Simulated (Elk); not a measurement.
Runs of Elk 11.2.3 (patched build) on K2S. Symmetry: Fm-3m, No. 225, cubic system. Conventional cell: a = 7.414 Å, b = 7.414 Å, c = 7.414 Å, α = 90.00°, β = 90.00°, γ = 90.00°. K (site symmetry -43m) has 4 S at 3.21 Å as nearest neighbours. S (site symmetry m-3m) is surrounded by 8 K at 3.21 Å. The cell is a database's computed one.

| task | level | potentials or basis | band path | tasks | muffin-tin radii | gmaxvr | lmaxapw | rgkmax | gap on the mesh (eV) |
| --- | --- | --- | --- | --- | --- | --- | --- | --- | --- |
| band structure | PBEsol | APW+lo | G-X-W-K-G-L-U-W-L-K | [0, 21] | K 2.4, S 2.2 bohr | 14 | 9 | 8 | 2.27 |
| single point | PBEsol | APW+lo converged | - | [0, 33, 43, 53] | S 2.2, K 2.4 bohr | 20 | 10 | 10 | 2.27 |
| band structure | LDA | APW+lo | G-X-W-K-G-L-U-W-L-K | [0, 21] | K 2.4, S 2.2 bohr | 14 | 9 | 8 | (a) |
| band structure | TB-mBJ | APW+lo | G-X-W-K-G-L-U-W-L-K | [0, 21] | K 2.4, S 2.2 bohr | 14 | 9 | 8 | 4.93 |

Alike in all rows: no spin polarisation; cell as given; k mesh 6 × 6 × 6; smearing fermi-dirac 0.05 eV.

Task: Fill in the values left out.

Result: (a) 2.10.

Caveats: this is a model potential without an energy functional, so only levels have meaning (some runs).

A k mesh can miss the band edges.

Wall times with 3 atoms in the input: LDA band structure, 11 s; PBEsol band structure, 11 s; TB-mBJ band structure, 32 s; PBEsol single point, 62 s. They ran on 4 threads of Intel Xeon 6975P-C (Granite Rapids) or Intel Xeon Platinum 8375C (Ice Lake). Launch command: `OMP_NUM_THREADS=4 elk`. The times give a sense of scale, and aren't a controlled comparison. The hosts were shared with other jobs.
